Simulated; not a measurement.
SbAs:

```xyz
2
Lattice="2.0327 1.1736 3.7166 -2.0327 1.1736 3.7166 0.0000 -2.3472 3.7166" Properties=species:S:1:pos:R:3 pbc="T T T"
Sb    0.0000    0.0000    8.5954
As    0.0000    0.0000    2.5544
```

The cell is a database's computed one.

Base run:

```yaml
Program: an electronic-structure code
Functional: PBEsol
Potentials_or_basis: all-electron LAPW, scalar-relativistic
Cutoff: 251 eV (chosen from the basis error)
Basis_error_allowed: 0.001 eV/atom
k_mesh: 8 × 8 × 8
Occupations: fermi-dirac, width 0.05 eV
Spin: no spin polarisation
```

Its results: pressure -1.7 GPa.

**Question.** The run is repeated on the same cell with these changes: functional from PBEsol to LDA. What comes out?

**Answer.** Pressure -3.0 GPa.

LDA binds more tightly than PBEsol, so the same cell stands under less pressure.

Wall time of the runs with 2 atoms in the input: LDA band structure, 25 s; PBEsol band structure, 26 s. They ran on one thread of Arm Neoverse V2. Each time covers all that its run computed. The hosts were shared, and the program was a development build.
